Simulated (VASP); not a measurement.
# GaAgS₂: A learned difference between two levels of theory, by structures for the difference

GaAgS₂, I-42d (no. 122), 16 atoms in the cell. PBE, delta-learned machine-learned force field; PAW potentials Ag, Ga, S (PBE set).

| Structures for the difference | Force error with the learned difference (meV/Å) | Force error of the base level alone (meV/Å) | Time for a frame with the difference (s) | Time for a frame at the target level (s) |
|---|---|---|---|---|
| 8 | 5.8 | 119.5 | 10.9 | 34.6 |
| 30 | 2.4 | 119.5 | 7.9 | 38.5 |

## Input of the first row

INCAR.step1:
```
PREC = Normal
ENCUT = 340
EDIFF = 1E-6
ISMEAR = 0
SIGMA = 0.05
ALGO = Normal
LREAL = Auto
LASPH = True
NELM = 80
NELMIN = 4
LWAVE = False
LCHARG = False
GGA = PE
KPAR = 4
IBRION = 11
ISIF = 2
NSW = 8
ISYM = 0
```

INCAR.step2, as INCAR.step1 but for:
```
- GGA = PE
+ METAGGA = R2SCAN
+ LMIXTAU = True
```

INCAR.step3:
```
ML_LMLFF = True
ML_MODE = select
ML_ICRITERIA = 0
ML_CTIFOR = 0.002
LWAVE = False
LCHARG = False
```

INCAR.step4:
```
ML_LMLFF = True
ML_MODE = refit
LWAVE = False
LCHARG = False
```

INCAR.step7:
```
PREC = Normal
ENCUT = 340
EDIFF = 1E-6
ISMEAR = 0
SIGMA = 0.05
ALGO = Normal
LREAL = Auto
LASPH = True
NELM = 80
NELMIN = 4
LWAVE = False
LCHARG = False
GGA = PE
KPAR = 4
IBRION = 11
ISIF = 2
NSW = 8
ISYM = 0
ML_LMLFF = True
ML_MODE = delta
ML_OUTPUT_MODE = 1
```

KPOINTS.step1:
```
k-points
0
Monkhorst-Pack
  2 2 2
```

KPOINTS.step3:
```
k-points
0
Gamma
  1 1 1
```

POSCAR.fr.step1:
```
  0.029451739074    0.514799636111    0.249817205870
  0.434182694620    0.011749269305    0.753750821224
  0.004859888046    0.015617402946    0.002749018980
  0.547827164789    0.514418168475    0.506894227317
  0.528029563599    0.001529788638    0.253716954100
  0.000108728337    0.514693358693    0.748320964301
  0.036059059669    0.005643998728    0.500499147574
  0.512809957096    0.490557130936    0.996888319096
  0.275657043231    0.775243312792    0.382555108122
  0.765107630933    0.281548173820    0.865217144453
  0.221575136721    0.280827140723    0.621715455124
  0.728065858619    0.735135252224    0.127221352380
  0.251477180859    0.709921263390    0.882576609281
  0.772373949654    0.222779211331    0.375282941369
  0.306660262012    0.246037412767    0.131096204415
  0.812435478558    0.781676761670    0.631664979923

  0.889803675011    0.515952351293    0.276165678878
  0.463459821325    0.016051630266    0.777581909506
  0.999201813769    0.968989337151    0.023481922641
  0.515705839444    0.465728514640    0.521054060694
  0.451313628950    0.976263745020    0.259538682514
  0.958595839727    0.481164630861    0.766175000631
  0.991817156695    0.967400295179    0.506597231414
  0.431679416573    0.474997125371    0.011924390440
  0.233375810551    0.731368523580    0.388069216698
  0.736562276922    0.265704679432    0.902468070777
  0.185102336637    0.235462986819    0.641956723925
  0.659820659294    0.739344451834    0.129145000298
  0.231140534992    0.694960070574    0.874487882881
  0.735188496824    0.174809730140    0.379810453890
  0.230425080103    0.258860068302    0.157668502721
  0.750652247912    0.748598952073    0.652472138051

  0.885074056314    0.443049537574    0.303076794873
  0.420391360779    0.026654886698    0.789681734653
  0.017564782583    0.969952184789    0.044861949549
  0.517984468736    0.435448256890    0.524158579981
  0.460154678335    0.900857858990    0.287418428104
  0.944836427207    0.441334817137    0.784038833885
  0.964348260235    0.914917660354    0.547457769531
  0.490491236231    0.423174196113    0.028151206987
  0.197647283398    0.694541342230    0.416235887720
  0.731443470737    0.207862458271    0.908935872664
  0.143175012411    0.222804609801    0.637906911335
  0.700911229264    0.701499387552    0.141622640699
  0.220631531556    0.635773812809    0.903387075306
  0.710609885435    0.109596301227    0.398943931677
  0.288115016092    0.213058327253    0.186458959071
  0.722484439278    0.709207181416    0.675284660035

  0.927118939790    0.420220197367    0.292940972242
  0.553981347642    0.944477695023    0.823743659627
  0.990113016127    0.871784919655    0.066576404627
  0.412640224039    0.417376332077    0.574720434929
  0.463567781982    0.935141942751    0.320979589972
  0.968690530570    0.415180190700    0.803304771519
  0.959439732688    0.932019425679    0.556822419440
  0.447651875447    0.432551254736    0.041488568177
  0.208965828715    0.702393161374    0.432088797504
  0.741793582933    0.224576224984    0.945619911271
  0.175179655627    0.149816613976    0.693809176930
  0.648916816024    0.683012304399    0.181661979131
  0.238839641734    0.658944016543    0.902880361544
  0.708199757448    0.158147256646    0.442032111151
  0.242085550362    0.170786407685    0.178253913844
  0.750591780744    0.665374333549    0.678232534533

  0.917385683711    0.498929750612    0.328090215978
  0.430753007111    0.964633250921    0.818416407722
  0.987453588488    0.004120050832    0.051654841323
  0.523408855585    0.476023604915    0.548369912146
  0.489562486281    0.959542002600    0.321073987289
  0.975411237791    0.474787615439    0.815942615351
  0.026280672750    0.938720225201    0.585062109592
  0.477596155783    0.459490319860    0.061833070581
  0.233889800179    0.736628427323    0.437780973951
  0.721249381872    0.245498908937    0.929370190380
  0.212063675359    0.231785755591    0.689557941145
  0.685447070127    0.743171062626    0.170723618526
  0.205174635017    0.677462112188    0.940659103834
  0.754035888594    0.152753608830    0.451924930725
  0.257450910009    0.213882599657    0.201344088668
  0.754471334445    0.741224625353    0.706609668163

  0.021788537225    0.477560786941    0.263657004037
  0.491559330967    0.984447453601    0.822073680073
  0.993909028112    0.945340102664    0.060158897302
  0.495171604811    0.462316452444    0.556234400221
  0.483670524909    0.995627628854    0.305582497031
  0.001189458440    0.486001259544    0.788056358967
  0.975643064139    0.971245765960    0.543791639693
  0.508141094011    0.498543040308    0.049357046572
  0.257093620033    0.751745430489    0.430569438257
  0.766635914071    0.252723912980    0.923800892722
  0.185357987878    0.222263913956    0.668405603810
  0.703833336888    0.723041675517    0.198882375422
  0.241538468867    0.683841666903    0.914441056729
  0.757216605791    0.214287630651    0.408125381371
  0.300544899317    0.206752416711    0.158551922038
  0.752065360764    0.737145777118    0.676622810576

  0.022864102817    0.420249803177    0.327525252359
  0.464444765864    0.931358089023    0.792296331737
  0.993405022293    0.995113936853    0.071283934972
  0.545487785680    0.515147240184    0.602176864771
  0.509885761836    0.969843934042    0.308187058130
  0.051591969283    0.462459176829    0.814588585667
  0.020759781861    0.980061374319    0.551639566122
  0.562400138426    0.472035105914    0.062474811774
  0.293838008969    0.730312976095    0.445639771375
  0.782452639812    0.249500187984    0.916016419389
  0.263414482223    0.236429872297    0.667937857067
  0.745044588567    0.726919284040    0.204408414761
  0.268765820135    0.680377410609    0.950335049008
  0.748473764665    0.182512088209    0.441827268608
  0.308025487881    0.227923922383    0.179202366667
  0.836643638020    0.765056937955    0.709359785178
```

POSCAR.fr.step2:
```
  0.029451739074    0.514799636111    0.249817205870
  0.434182694620    0.011749269305    0.753750821224
  0.004859888046    0.015617402946    0.002749018980
  0.547827164789    0.514418168475    0.506894227317
  0.528029563599    0.001529788638    0.253716954100
  0.000108728337    0.514693358693    0.748320964301
  0.036059059669    0.005643998728    0.500499147574
  0.512809957096    0.490557130936    0.996888319096
  0.275657043231    0.775243312792    0.382555108122
  0.765107630933    0.281548173820    0.865217144453
  0.221575136721    0.280827140723    0.621715455124
  0.728065858619    0.735135252224    0.127221352380
  0.251477180859    0.709921263390    0.882576609281
  0.772373949654    0.222779211331    0.375282941369
  0.306660262012    0.246037412767    0.131096204415
  0.812435478558    0.781676761670    0.631664979923

  0.889803675011    0.515952351293    0.276165678878
  0.463459821325    0.016051630266    0.777581909506
  0.999201813769    0.968989337151    0.023481922641
  0.515705839444    0.465728514640    0.521054060694
  0.451313628950    0.976263745020    0.259538682514
  0.958595839727    0.481164630861    0.766175000631
  0.991817156695    0.967400295179    0.506597231414
  0.431679416573    0.474997125371    0.011924390440
  0.233375810551    0.731368523580    0.388069216698
  0.736562276922    0.265704679432    0.902468070777
  0.185102336637    0.235462986819    0.641956723925
  0.659820659294    0.739344451834    0.129145000298
  0.231140534992    0.694960070574    0.874487882881
  0.735188496824    0.174809730140    0.379810453890
  0.230425080103    0.258860068302    0.157668502721
  0.750652247912    0.748598952073    0.652472138051

  0.885074056314    0.443049537574    0.303076794873
  0.420391360779    0.026654886698    0.789681734653
  0.017564782583    0.969952184789    0.044861949549
  0.517984468736    0.435448256890    0.524158579981
  0.460154678335    0.900857858990    0.287418428104
  0.944836427207    0.441334817137    0.784038833885
  0.964348260235    0.914917660354    0.547457769531
  0.490491236231    0.423174196113    0.028151206987
  0.197647283398    0.694541342230    0.416235887720
  0.731443470737    0.207862458271    0.908935872664
  0.143175012411    0.222804609801    0.637906911335
  0.700911229264    0.701499387552    0.141622640699
  0.220631531556    0.635773812809    0.903387075306
  0.710609885435    0.109596301227    0.398943931677
  0.288115016092    0.213058327253    0.186458959071
  0.722484439278    0.709207181416    0.675284660035

  0.927118939790    0.420220197367    0.292940972242
  0.553981347642    0.944477695023    0.823743659627
  0.990113016127    0.871784919655    0.066576404627
  0.412640224039    0.417376332077    0.574720434929
  0.463567781982    0.935141942751    0.320979589972
  0.968690530570    0.415180190700    0.803304771519
  0.959439732688    0.932019425679    0.556822419440
  0.447651875447    0.432551254736    0.041488568177
  0.208965828715    0.702393161374    0.432088797504
  0.741793582933    0.224576224984    0.945619911271
  0.175179655627    0.149816613976    0.693809176930
  0.648916816024    0.683012304399    0.181661979131
  0.238839641734    0.658944016543    0.902880361544
  0.708199757448    0.158147256646    0.442032111151
  0.242085550362    0.170786407685    0.178253913844
  0.750591780744    0.665374333549    0.678232534533

  0.917385683711    0.498929750612    0.328090215978
  0.430753007111    0.964633250921    0.818416407722
  0.987453588488    0.004120050832    0.051654841323
  0.523408855585    0.476023604915    0.548369912146
  0.489562486281    0.959542002600    0.321073987289
  0.975411237791    0.474787615439    0.815942615351
  0.026280672750    0.938720225201    0.585062109592
  0.477596155783    0.459490319860    0.061833070581
  0.233889800179    0.736628427323    0.437780973951
  0.721249381872    0.245498908937    0.929370190380
  0.212063675359    0.231785755591    0.689557941145
  0.685447070127    0.743171062626    0.170723618526
  0.205174635017    0.677462112188    0.940659103834
  0.754035888594    0.152753608830    0.451924930725
  0.257450910009    0.213882599657    0.201344088668
  0.754471334445    0.741224625353    0.706609668163

  0.021788537225    0.477560786941    0.263657004037
  0.491559330967    0.984447453601    0.822073680073
  0.993909028112    0.945340102664    0.060158897302
  0.495171604811    0.462316452444    0.556234400221
  0.483670524909    0.995627628854    0.305582497031
  0.001189458440    0.486001259544    0.788056358967
  0.975643064139    0.971245765960    0.543791639693
  0.508141094011    0.498543040308    0.049357046572
  0.257093620033    0.751745430489    0.430569438257
  0.766635914071    0.252723912980    0.923800892722
  0.185357987878    0.222263913956    0.668405603810
  0.703833336888    0.723041675517    0.198882375422
  0.241538468867    0.683841666903    0.914441056729
  0.757216605791    0.214287630651    0.408125381371
  0.300544899317    0.206752416711    0.158551922038
  0.752065360764    0.737145777118    0.676622810576

  0.022864102817    0.420249803177    0.327525252359
  0.464444765864    0.931358089023    0.792296331737
  0.993405022293    0.995113936853    0.071283934972
  0.545487785680    0.515147240184    0.602176864771
  0.509885761836    0.969843934042    0.308187058130
  0.051591969283    0.462459176829    0.814588585667
  0.020759781861    0.980061374319    0.551639566122
  0.562400138426    0.472035105914    0.062474811774
  0.293838008969    0.730312976095    0.445639771375
  0.782452639812    0.249500187984    0.916016419389
  0.263414482223    0.236429872297    0.667937857067
  0.745044588567    0.726919284040    0.204408414761
  0.268765820135    0.680377410609    0.950335049008
  0.748473764665    0.182512088209    0.441827268608
  0.308025487881    0.227923922383    0.179202366667
  0.836643638020    0.765056937955    0.709359785178
```

6 further input files aren't shown.

Commands (each step's output is kept before the next begins):
```
cat potpaw_PBE.64/Ag/POTCAR potpaw_PBE.64/Ga/POTCAR potpaw_PBE.64/S/POTCAR > POTCAR
# POSCAR.fr: 7 further structures after the one in POSCAR, taken evenly from ML_AB
cp INCAR.step1 INCAR
cp KPOINTS.step1 KPOINTS
cp POSCAR.step1 POSCAR
mpirun -np 4 vasp_std < POSCAR.fr > vasp.out
# POSCAR.fr: 7 further structures after the one in POSCAR, taken evenly from ML_AB
cp INCAR.step2 INCAR
mpirun -np 4 vasp_std < POSCAR.fr > vasp.out
# ML_AB written from the two interactive runs: energies, forces and stresses of the target level less those of the base level
cp INCAR.step3 INCAR
cp KPOINTS.step3 KPOINTS
cp POSCAR.step3 POSCAR
mpirun -np 4 vasp_gam > vasp.out
cp ML_ABN ML_AB
cp INCAR.step4 INCAR
mpirun -np 4 vasp_gam > vasp.out
# POSCAR.test: 7 further structures after the one in POSCAR, taken evenly from XDATCAR of a force-field run
cp INCAR.step1 INCAR
cp KPOINTS.step1 KPOINTS
cp POSCAR.step5 POSCAR
mpirun -np 4 vasp_std < POSCAR.test > vasp.out
# POSCAR.test: 7 further structures after the one in POSCAR, taken evenly from XDATCAR of a force-field run
cp INCAR.step2 INCAR
mpirun -np 4 vasp_std < POSCAR.test > vasp.out
cp ML_FFN ML_FF
# POSCAR.test: 7 further structures after the one in POSCAR, taken evenly from XDATCAR of a force-field run
cp INCAR.step7 INCAR
mpirun -np 4 vasp_std < POSCAR.test > vasp.out
```

Changes of the last row against the first:
```
(steps 1 and 2)
- NSW = 8
+ NSW = 30
```

VASP 6.6.1 took 766 s on 4 cores (Intel Xeon 6975P-C (Granite Rapids)), a shared host.
